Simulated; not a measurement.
# TiTe (P6_3/mmc): notebook

Runs on TiTe. Level: PBEsol. Tasks: elastic constants, density of states.

All numbers are computed with an electronic-structure code; they aren't measurements. Logs are shortened: lines on timing, memory, paths and dates and some standing lists are left out, and cuts for length are marked.

## 1. The crystal as given

The structure is hexagonal, space group P6_3/mmc (No. 194). The conventional cell has a = 3.842 Å, b = 3.842 Å, c = 6.403 Å, α = 90.00°, β = 90.00°, γ = 120.00°. Te (site symmetry -6m2) is surrounded by 6 Ti at 2.74 Å. Ti (site symmetry -3m) is surrounded by 6 Te at 2.74 Å.

## 2. Elastic constants, PBEsol

File input.yaml:

```yaml
crystal:
  lattice:
    - [3.842, 0.0, 0.0]
    - [-1.921, 3.3272696013, 0.0]
    - [0.0, 0.0, 6.403]
  atoms:
    - { symbol: Te, position: [0.6666666667, 0.3333333333, 0.75] }
    - { symbol: Te, position: [0.3333333333, 0.6666666667, 0.25] }
    - { symbol: Ti, position: [0.0, 0.0, 0.5] }
    - { symbol: Ti, position: [0.0, 0.0, 0.0] }
hamiltonian:
  xc: pbesol
  pseudopotentials: { kind: paw }
kpoints:
  mp_grid: { grid: [8, 8, 4] }
scf:
  occupations: { method: fermi_dirac, width: 0.05 }
output:
  forces: true
  stress: true
elastic:
  mode: relaxed_ion
  stencil: two_point
```

Potentials or basis: built-in PAW.

Launch:

```
> dft run input.yaml --threads 2 --pin off --max-ram 5632MiB --backend cpu --events-out ev --progress --plain --runs-dir out
```

Output:

```text
Warning: RAYON_NUM_THREADS=2 ignored (pool sized by the plan → 2); use --threads N
Engine: dft, x86_64-unknown-linux-gnu
Pseudopotentials: kind: paw
Pseudopotential: Te, paw, valence charge 16, recommended cutoff 420 eV (normal), Te.paw
Pseudopotential: Ti, paw, valence charge 12, recommended cutoff 420 eV (normal), Ti.paw
Functional definition: PBEsol
  exchange = pbesol_x
  correlation = pbesol_c
Crystal: 4 atoms, lattice volume = 81.852 Å³
Basis set: ecut = 420 eV, 1617 PW (Γ), exchange–correlation on 54×54×90 points (8 copies of the dense FFT grid, shifted against one another)
Bands: 34, of which v1, the nominal top of the filled ones, is band 28 counted from 1 (27 counted from 0)
Symmetry: 24 space group operations
Space group: P63/mmc (ITA 194), of the structure as read, at distance tolerance 4.3e-5 Å
k-points: 30 of 256
Non-local potential: Te, projectors of the file, l = 0: 2, l = 1: 2, l = 2: 2, l = 3: 2
Non-local potential: Ti, projectors of the file, l = 0: 3, l = 1: 2, l = 2: 3, l = 3: 1
PAW form: soft (Blöchl's): semilocal exchange-correlation on the pseudo side does not see the compensation charge
PAW frozen core: Te, regenerated for the run's functional, and the local potential with it (the file was generated under x = pbe(κ = 0.804, μ = 0.2195149727645171), c = pbe(β = 0.06672455060314922))
PAW frozen core: Ti, regenerated for the run's functional, and the local potential with it (the file was generated under x = pbe(κ = 0.804, μ = 0.2195149727645171), c = pbe(β = 0.06672455060314922))
PAW one-centre angular grid: Te, 590 points (default); XC on 64 Gauss nodes
PAW one-centre angular grid: Ti, 590 points (default); XC on 64 Gauss nodes
Initial density: superposition of atomic densities (neutral atoms: chi_scale 0, normalization atom), corrected by the library's trained network
Initial wavefunctions: pseudopotential atomic-orbital guess
Functional: x = pbesol(κ = 0.804, μ = 0.12345679012345678), c = pbesol(β = 0.046)
SCF iter   1: F=—  HF=-18753.318848 eV  |F-HF|=—  |Δ(HF+E_count)|=         —  Δρ=4.57e-3  dr2=1.19e-2  ethr=1.77e-3  ⟨swp⟩=6.1  Hψ=4234  notcnv=0
preconditioner: auto → Kerker (q_TF=auto, 2.561 Å⁻¹)  [metal: Δε(μ)=0.001 eV  Ē_g=6.385 eV  σ=0.050 eV  W_gap=0.01  n_scr=22 (ndim 8)  ℏωp=18.4 eV  f_vac=0.000  D(μ)=4.25/eV (n_scr^D=36)]
SCF iter   2: F=—  HF=-18753.314104 eV  |F-HF|=—  |Δ(HF+E_count)|=   4.74e-3  Δρ=1.92e-3  dr2=1.92e-3  ethr=2.13e-5  ⟨swp⟩=3.0  Hψ=2259  notcnv=0
SCF iter   3: F=—  HF=-18753.313767 eV  |F-HF|=—  |Δ(HF+E_count)|=   3.37e-4  Δρ=5.27e-4  dr2=2.16e-4  ethr=3.43e-6  ⟨swp⟩=3.0  Hψ=1958  notcnv=0
SCF iter   4: F=—  HF=-18753.313762 eV  |F-HF|=—  |Δ(HF+E_count)|=   5.05e-6  Δρ=1.82e-4  dr2=4.13e-5  ethr=3.86e-7  ⟨swp⟩=2.2  Hψ=1717  notcnv=0
SCF iter   5: F=—  HF=-18753.313746 eV  |F-HF|=—  |Δ(HF+E_count)|=   1.56e-5  Δρ=4.97e-5  dr2=2.39e-6  ethr=7.37e-8  ⟨swp⟩=2.0  Hψ=1287  notcnv=0
SCF iter   6: F=—  HF=-18753.313744 eV  |F-HF|=—  |Δ(HF+E_count)|=   1.70e-6  Δρ=1.65e-5  dr2=3.90e-7  ethr=4.26e-9  ⟨swp⟩=2.7  Hψ=1748  notcnv=0
SCF iter   7: F=—  HF=-18753.313744 eV  |F-HF|=—  |Δ(HF+E_count)|=   6.51e-8  Δρ=3.08e-6  dr2=8.23e-9  ethr=6.97e-10  ⟨swp⟩=2.0  Hψ=1283  notcnv=0
SCF iter   8: F=—  HF=-18753.313744 eV  |F-HF|=—  |Δ(HF+E_count)|=  4.37e-11  Δρ=8.60e-7  dr2=5.84e-10  ethr=1.47e-11  ⟨swp⟩=2.1  Hψ=1369  notcnv=0
SCF iter   9: F=—  HF=-18753.313744 eV  |F-HF|=—  |Δ(HF+E_count)|=  5.82e-11  Δρ=2.68e-7  dr2=8.45e-11  ethr=1.04e-12  ⟨swp⟩=2.6  Hψ=1734  notcnv=0
SCF iter  10: F=—  HF=-18753.313744 eV  |F-HF|=—  |Δ(HF+E_count)|=  1.46e-11  Δρ=7.77e-8  dr2=5.07e-12  ethr=1.51e-13 (applied; sched 1.00e-12)  ⟨swp⟩=2.0  Hψ=1330  notcnv=0
SCF iter  11: F=—  HF=-18753.313744 eV  |F-HF|=—  |Δ(HF+E_count)|=    0.00e0  Δρ=2.71e-8  dr2=6.79e-13  ethr=9.05e-15 (applied; sched 1.00e-12)  ⟨swp⟩=2.1  Hψ=1878  notcnv=0
SCF iter  12: F=-18753.313744 eV  HF=-18753.313744 eV  |F-HF|=0.00e0  |Δ(HF+E_count)|=  7.28e-12  Δρ=5.43e-9  dr2=1.98e-14  ethr=1.00e-12  ⟨swp⟩=4.7  Hψ=3229  notcnv=0
SCF 1 converged in 12 iterations: F = -18753.313744 eV  dr2 = 1.98e-14
Crystal: 4 atoms, lattice volume = 81.688 Å³
Symmetry: 8 space group operations
k-points: 63 of 256
Initial density: handed on by an earlier stage of this run
Initial wavefunctions: pseudopotential atomic-orbital guess (no wavefunctions were taken with the density)
iter 1 solved again at ethr=1.77e-5 eV; its pass at ethr=3.10e-3 eV (dr2=9.92e-3 eV) is discarded
SCF iter   1: F=—  HF=-18753.316103 eV  |F-HF|=—  |Δ(HF+E_count)|=         —  Δρ=4.43e-3  dr2=1.03e-2  ethr=1.77e-5  ⟨swp⟩=1.8  Hψ=11639  notcnv=0
preconditioner: auto → Kerker (q_TF=auto, 2.562 Å⁻¹)  [metal: Δε(μ)=0.003 eV  Ē_g=6.376 eV  σ=0.050 eV  W_gap=0.01  n_scr=22 (ndim 8)  ℏωp=18.4 eV  f_vac=0.000  D(μ)=4.27/eV (n_scr^D=36)]
SCF iter   2: F=—  HF=-18753.312910 eV  |F-HF|=—  |Δ(HF+E_count)|=   3.19e-3  Δρ=1.94e-3  dr2=2.00e-3  ethr=1.77e-5  ⟨swp⟩=2.4  Hψ=3480  notcnv=0
SCF iter   3: F=—  HF=-18753.312134 eV  |F-HF|=—  |Δ(HF+E_count)|=   7.76e-4  Δρ=3.98e-4  dr2=1.38e-4  ethr=3.58e-6  ⟨swp⟩=2.9  Hψ=3898  notcnv=0
[... 227 lines left out ...]
SCF 17 converged in 10 iterations: F = -18753.313622 eV  dr2 = 4.14e-19
[... 18 lines left out ...]
SCF iter   2: F=—  HF=-18753.313622 eV  |F-HF|=—  |Δ(HF+E_count)|=   3.32e-6  Δρ=1.23e-7  dr2=4.63e-12  ethr=5.27e-14 (applied; sched 1.00e-12)  ⟨swp⟩=3.0  Hψ=5819  notcnv=0
SCF iter   3: F=—  HF=-18753.313622 eV  |F-HF|=—  |Δ(HF+E_count)|=  7.28e-12  Δρ=8.38e-8  dr2=2.24e-12  ethr=8.26e-15 (applied; sched 1.00e-12)  ⟨swp⟩=1.0  Hψ=2652  notcnv=0
SCF iter   4: F=—  HF=-18753.313622 eV  |F-HF|=—  |Δ(HF+E_count)|=  3.64e-12  Δρ=4.98e-8  dr2=8.65e-13  ethr=4.01e-15 (applied; sched 1.00e-12)  ⟨swp⟩=1.0  Hψ=2652  notcnv=0
SCF iter   5: F=—  HF=-18753.313622 eV  |F-HF|=—  |Δ(HF+E_count)|=  3.64e-12  Δρ=3.76e-8  dr2=5.09e-13  ethr=1.54e-15 (applied; sched 1.00e-12)  ⟨swp⟩=1.0  Hψ=2652  notcnv=0
SCF iter   6: F=—  HF=-18753.313622 eV  |F-HF|=—  |Δ(HF+E_count)|=  7.28e-12  Δρ=3.35e-8  dr2=4.03e-13  ethr=9.09e-16 (applied; sched 1.00e-12)  ⟨swp⟩=1.0  Hψ=2652  notcnv=0
iter 7 did not close the SCF: its close was put off for the readings that it lacked (scf_convergence_deferred on its scf_iter line)
SCF iter   7: F=-18753.313622 eV  HF=-18753.313622 eV  |F-HF|=3.64e-12  |Δ(HF+E_count)|=  7.28e-12  Δρ=1.30e-8  dr2=6.21e-14  ethr=7.19e-16 (applied; sched 1.00e-12)  ⟨swp⟩=1.0  Hψ=2652  notcnv=0
iter 8 did not close the SCF: its close was put off for the readings that it lacked (scf_convergence_deferred on its scf_iter line)
SCF iter   8: F=-18753.313622 eV  HF=-18753.313622 eV  |F-HF|=0.00e0  |Δ(HF+E_count)|=    0.00e0  Δρ=1.47e-8  dr2=7.66e-14  ethr=1.79e-16 (applied; sched 1.00e-12)  ⟨swp⟩=1.0  Hψ=2652  notcnv=0
iter 9 did not close the SCF: its close was put off for the readings that it lacked (scf_convergence_deferred on its scf_iter line)
SCF iter   9: F=-18753.313622 eV  HF=-18753.313622 eV  |F-HF|=3.64e-12  |Δ(HF+E_count)|=    0.00e0  Δρ=4.04e-9  dr2=5.87e-15  ethr=1.79e-16 (applied; sched 1.00e-12)  ⟨swp⟩=1.0  Hψ=2652  notcnv=0
iter 10 did not close the SCF: its close was put off for the readings that it lacked (scf_convergence_deferred on its scf_iter line)
SCF iter  10: F=-18753.313622 eV  HF=-18753.313622 eV  |F-HF|=7.28e-12  |Δ(HF+E_count)|=    0.00e0  Δρ=1.87e-10  dr2=1.63e-17  ethr=1.79e-16 (applied; sched 1.00e-12)  ⟨swp⟩=1.0  Hψ=2652  notcnv=0
SCF iter  11: F=-18753.313622 eV  HF=-18753.313622 eV  |F-HF|=7.28e-12  |Δ(HF+E_count)|=    0.00e0  Δρ=1.16e-10  dr2=8.09e-18  ethr=1.00e-12  ⟨swp⟩=1.5  Hψ=5677  notcnv=0
SCF 19 converged in 11 iterations: F = -18753.313622 eV  dr2 = 8.09e-18
SCF converged after 12 iterations
Free energy (F): -18753.313744 eV
Harris-Foulkes:  -18753.313744 eV  (|F-HF|=0.00e0)
Internal energy: -18753.278866 eV  (E = F + TS)
E sigma→0 (E₀):  -18753.296305 eV
Entropy (-TS):   -0.034878 eV (-8.719 meV/atom)
Fermi energy:    14.523283 eV
--- Per-component energies (eV) ---
  E_band       = -675.952472
  E_kinetic    = 916.375692
  E_local      = -3578.409826  (includes V_loc(G=0)·N_el)
  E_nonlocal   = -591.456350
  E_hartree    = 2071.498509
  E_xc         = -444.362966
  E_vxc        = -457.214845  (∫ρ·V_xc dr)
  E_paw        = -11219.023362  (= ΣΔE_a)
  E_vpaw       = -1108.243972  (= ΣTr[D̂ρ^β])
  E_aug_tail   = -0.000194  (compensation charges beyond the density's cutoff)
  E_ewald      = -5908.928768
  E_core_change = 1.028399  (= ΣΔE_core)
  E_smearing   = -0.034878  (= −TS)
  E_closure    = 0.000000  (closes the sum)
  Σ components = -18753.313744   (vs F -18753.313744, Δ=0.00e0)
--- Forces (eV/Å), atoms counted from 1 ---
  atom   1  Te    -0.00000000    -0.00000000     0.00000000
  atom   2  Te     0.00000000     0.00000000    -0.00000000
  atom   3  Ti     0.00000000    -0.00000000     0.00000000
  atom   4  Ti     0.00000000    -0.00000000    -0.00000000
  max |Σ_I F_I| component: 2.31e-18 eV/Å
--- Stress (GPa, compression-positive) ---
        1.505944       0.000000       0.000000
        0.000000       1.505944       0.000000
        0.000000       0.000000       7.237905
  P = ⅓ Tr σ = 3.4166 GPa (34.166 kbar)
--- Band table (eV; the first three rows and the last of 30) ---
  k-point 0: bands = ["-42.5409", "-42.5265", "-23.1607", "-23.1607", "-23.1596", "-23.1596", "-23.1425", "-23.1425", "-23.1367", "-23.1365", "-23.1365", "-23.1353", "-18.9848", "-18.9848", "-18.9804", "-18.9659", "-18.9659", "-18.8083", "0.4402", "2.1930", "7.3674", "10.7841", "10.7841", "12.8374", "13.4420", "13.6485", "13.6485", "13.9480", "13.9480", "14.0946", "14.0946", "15.4729", "15.4729", "16.8470"]
  k-point 1: bands = ["-42.5388", "-42.5286", "-23.1609", "-23.1609", "-23.1603", "-23.1603", "-23.1411", "-23.1411", "-23.1370", "-23.1370", "-23.1365", "-23.1355", "-18.9820", "-18.9820", "-18.9686", "-18.9686", "-18.9556", "-18.8338", "0.6295", "1.8287", "8.0712", "10.9953", "10.9953", "11.6382", "12.5956", "12.5956", "13.9362", "14.0925", "14.0925", "14.7989", "14.7989", "15.7714", "15.7714", "15.9389"]
  k-point 2: bands = ["-42.5337", "-42.5337", "-23.1610", "-23.1610", "-23.1610", "-23.1610", "-23.1386", "-23.1386", "-23.1386", "-23.1386", "-23.1360", "-23.1360", "-18.9753", "-18.9753", "-18.9753", "-18.9753", "-18.8950", "-18.8950", "1.1526", "1.1526", "9.7203", "9.7203", "11.6149", "11.6149", "11.6149", "11.6149", "14.4723", "14.4723", "14.4723", "14.4723", "14.8023", "14.8023", "17.0856", "17.0856"]
  k-point 29: bands = ["-42.5311", "-42.5311", "-23.1654", "-23.1654", "-23.1614", "-23.1614", "-23.1351", "-23.1351", "-23.1316", "-23.1316", "-23.1302", "-23.1302", "-19.0161", "-19.0161", "-19.0003", "-19.0003", "-18.8753", "-18.8753", "2.4008", "2.4008", "8.4402", "8.4402", "9.5589", "9.5589", "10.7507", "10.7507", "14.1292", "14.1292", "15.0585", "15.0585", "15.5568", "15.5568", "15.9874", "15.9874"]
--- Elastic constants: 3 strain directions × 2 members + reference (group order 24) ---
  dense FFT box of the reference and of every strained cell: 27×27×45
  strains applied: 11, 33, 23; error gains: componentwise 1.00 (the most a stress slope's error grows in a printed constant), spectral 1.41 (1 for all six strains in a standard setting)
  C = ∂σ_k/∂η_j (tension-positive GPa; Voigt order 11 22 33 23 13 12):
       112.454     59.747    126.229      0.000      0.000     -0.000
        59.747    112.454    126.229     -0.000     -0.000     -0.000
       131.970    131.970    134.582     -0.000     -0.000     -0.000
        -0.000      0.000      0.000    118.776      0.000     -0.000
        -0.000      0.000     -0.000      0.000    118.776     -0.000
         0.000     -0.000      0.000      0.000      0.000     26.354
  reference stress σ⁰ (GPa):     -1.506     -1.506     -7.238     -0.000     -0.000     -0.000
  C* (energy form; C + prestress term) asymmetry max|C*_kj − C*_jk| = 9.115e-3 GPa — a small one proves nothing (zero by symmetry where the batch's group is 432, −43m or m−3m); a large one is finite-difference/SCF noise where every solve meets its electron count
  moduli (Voigt/Reuss/Hill, GPa): K = 110.60/135.38/122.99   G = 55.55/182.46/119.01   E = 269.95   ν = 0.134
  mechanically stable: NO (min eigenvalue of sym C = -30.15 GPa)
  the stresses are not corrected for the forces that the relaxations left standing (`elastic.f_tol`)
  strain η (Voigt 11):  stress-route row diagonal C_11 = 112.45 GPa, energy-path curvature d²(F+E_count+ΔE)/dδ²/Ω₀ = 112.53 GPa
         δ    σ_11 (GPa)             F (eV)   n_scf  n_hpsi   n_pw
    -2.000e-3      -1.7314      -18753.3120946       8   31349   1625   relax 3 steps, max|allowed force component| 3.45e-5 eV/Å
     2.000e-3      -1.2815      -18753.3151704       7   29589   1629   relax 3 steps, max|allowed force component| 1.66e-7 eV/Å
  strain η (Voigt 33):  stress-route row diagonal C_33 = 134.58 GPa, energy-path curvature d²(F+E_count+ΔE)/dδ²/Ω₀ = 134.69 GPa
         δ    σ_33 (GPa)             F (eV)   n_scf  n_hpsi   n_pw
    -2.000e-3      -7.5089      -18753.3062107      10   19560   1617   relax 0 steps, max|allowed force component| 5.78e-18 eV/Å
     2.000e-3      -6.9706      -18753.3209988       6   13436   1629   relax 0 steps, max|allowed force component| 3.47e-18 eV/Å
  strain η (Voigt 23):  stress-route row diagonal C_44 = 118.78 GPa, energy-path curvature d²(F+E_count+ΔE)/dδ²/Ω₀ = 121.04 GPa
         δ    σ_23 (GPa)             F (eV)   n_scf  n_hpsi   n_pw
    -2.000e-3      -0.2376      -18753.3136220      11   46756   1625   relax 3 steps, max|allowed force component| 8.89e-9 eV/Å
     2.000e-3       0.2376      -18753.3136220      11   46766   1625   relax 3 steps, max|allowed force component| 9.97e-9 eV/Å
```

It took 3 min on 2 threads of Intel Xeon at 2.50GHz (Skylake/Cascade Lake), shared host; peak memory 0.55 GiB.

What came out:

| Quantity | Value |
| --- | --- |
| Free energy | -18753.3137 eV |
| Pressure | 3.4 GPa |
| Band gap on the k mesh | none (metal or under the smearing width) |
| Voigt bulk modulus | 111 GPa |

Stress tensor (GPa, compression positive):
```
1.51 0.00 0.00
0.00 1.51 0.00
0.00 0.00 7.24
```

Levels at points of the mesh, in eV from the Fermi level:
| k point | band 25 | band 26 | band 27 | band 28 | band 29 | band 30 | band 31 | band 32 |
| --- | --- | --- | --- | --- | --- | --- | --- | --- |
| (0.00, 0.00, 0.00) | -1.08 | -0.87 | -0.87 | -0.58 | -0.58 | -0.43 | -0.43 | 0.95 |
| (0.00, 0.00, -0.50) | -2.91 | -2.91 | -0.05 | -0.05 | -0.05 | -0.05 | 0.28 | 0.28 |
| (0.00, -0.50, 0.00) | -3.83 | -3.04 | -1.93 | -0.09 | 0.55 | 0.69 | 0.81 | 1.14 |
| (0.00, -0.50, -0.50) | -3.48 | -3.48 | -0.94 | -0.94 | 0.84 | 0.84 | 1.07 | 1.07 |

Elastic tensor in Voigt notation (GPa, in the Cartesian axes of the cell as first typed):
```
112  60 126   0   0   0
 60 112 126   0   0   0
132 132 135   0   0   0
  0   0   0 119   0   0
  0   0   0   0 119   0
  0   0   0   0   0  26
```

Caveat: the cell is more than 3 GPa from zero pressure, which shifts response properties; the elastic tensor has a negative eigenvalue, so either the cell is unstable as it stands or the mesh is too thin; the PAW data sets come from PBE, with cores solved anew for the run's functional, which leaves a small shift of forces and pressure. Spin-orbit coupling is left out, which matters for the levels of Te.

[end of part 1 of 2]
